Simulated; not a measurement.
The system is CrSBr.

```
Br Cr S
1.0
     3.54046    0.00000    0.00000
     0.00000    4.75547    0.00000
     0.00000    0.00000    8.39404
Br Cr S
2 2 2
Direct
  0.50000 0.50000 0.33404
  0.00000 0.00000 0.66596
  0.00000 0.50000 0.12126
  0.50000 0.00000 0.87874
  0.00000 0.00000 0.07050
  0.50000 0.50000 0.92950
```

The cell is a database's computed one.

```yaml
Program: an electronic-structure code
Task: relaxation of cell and atoms
Functional: LDA
Potentials_or_basis: built-in PAW
Cutoff: "420 eV (not typed: the program's choice for these potentials)"
k_mesh: 8 × 6 × 3
Occupations: fermi-dirac, width 0.05 eV
Spin: collinear spin, ferromagnetic start
Starting_moments: "[0.0, 0.0, 3.0, 3.0, 0.0, 0.0] μB"
```

At the start: volume 23.55 Å³/atom.

Q: How do energy, volume and symmetry change on relaxing?

A: It ends after 7 steps and the volume is 20.74 Å³/atom (-11.9 %); space group Pmmn (No. 59, to 0.05 Å); moment 6.00 μB per cell.

Step by step:
| step | energy change (eV) | largest force (eV/Å) | volume (Å³) |
| --- | --- | --- | --- |
| 1 | 0.0000 | 0.5011 | 141.33 |
| 2 | -0.1987 | 0.3106 | 129.54 |
| 3 | -0.2214 | 0.0718 | 125.12 |
| 4 | -0.2237 | 0.0181 | 124.51 |
| 5 | -0.2239 | 0.0256 | 124.82 |
| 6 | -0.2242 | 0.0030 | 124.46 |
| 7 | -0.2208 | 0.0028 | 124.46 |

Final structure:
```
Br Cr S
1.0
     3.45206    0.00000    0.00000
     0.00000    4.60696    0.00000
     0.00000    0.00000    7.82571
Br Cr S
2 2 2
Direct
  0.50000 0.50000 0.35273
  0.00000 0.00000 0.64727
  0.00000 0.50000 0.12844
  0.50000 0.00000 0.87156
  0.00000 0.00000 0.07207
  0.50000 0.50000 0.92793
```

Caveat: the plane-wave basis is chosen anew once the cell has moved, so the energies of steps on either side of that aren't comparable; only a ferromagnetic start was run, and an antiferromagnetic order may lie lower in energy; the PAW data sets come from PBE, with cores solved anew for the run's functional, which leaves a small shift of forces and pressure.

Time and hardware: the LDA cell relaxation behind this (6 atoms in its input) took 70 s of wall time on 2 threads of Intel Xeon Platinum 8488C (Sapphire Rapids), with a peak memory of 0.68 GiB. The command was `dft run input.yaml --threads 2 --pin off --max-ram 5632MiB --backend cpu --events-out ev --progress --plain --runs-dir out`. The host was shared, and the program was a development build.
